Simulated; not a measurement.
**Equilibrium volume of CaS by functional**

```
Ca S
1.0
     0.00000    2.84300    2.84300
     2.84300    0.00000    2.84300
     2.84300    2.84300    0.00000
Ca S
1 1
Direct
  0.00000 0.00000 0.00000
  0.50000 0.50000 0.50000
```

The cell is COD entry 1011236, as deposited and not checked against the literature; nothing was relaxed. It is an old determination, and later ones may differ.

All-electron LAPW, scalar-relativistic.

Sampling and basis: a Γ-centred 7×7×7 k mesh, Fermi–Dirac smearing of 0.01 eV, basis error target 0.25 meV/atom, no spin polarisation.

With PBE, a Birch–Murnaghan fit over five volumes gives V0 = 23.29 Å³/atom, B0 = 57.0 GPa and B0′ = 4.12. At the listed cell (22.98 Å³/atom) the functionals give these pressures:

```json
{"functional": "PBE", "P (GPa)": "0.79"}
{"functional": "LDA", "P (GPa)": "-3.84"}
{"functional": "PBEsol", "P (GPa)": "-1.64"}
{"functional": "r²SCAN", "P (GPa)": "0.32"}
```

Q: Taking the stiffness at this cell, B = B0 + B0′P = 60.2 GPa, to hold for all functionals, estimate each one's zero-pressure volume for this shape.

A: Murnaghan's form from the cell, V0 = V (1 − B0′P/B)^(−1/B0′), gives LDA 21.71, PBEsol 22.40, r²SCAN 23.10 Å³/atom, against 23.29 for PBE; in length, LDA -2.3 %, PBEsol -1.3 %, r²SCAN -0.3 % from PBE. Each functional's own stiffness differs, by 20 to 30 % at times, and the shifts of volume are uncertain by as much.

Run times: 8 timed runs behind this (inputs of 2 atoms) took 2.4 to 14 s of wall time each (median 4.6 s), on one thread of Arm Neoverse V1 or Intel Xeon Platinum 8488C (Sapphire Rapids). Launch command: `dft run input.yaml --threads 1 --pin off --max-ram 2048MiB --backend cpu --events-out ev --progress --plain --runs-dir out`. The hosts were shared, so the times are rough. The program was a development build.
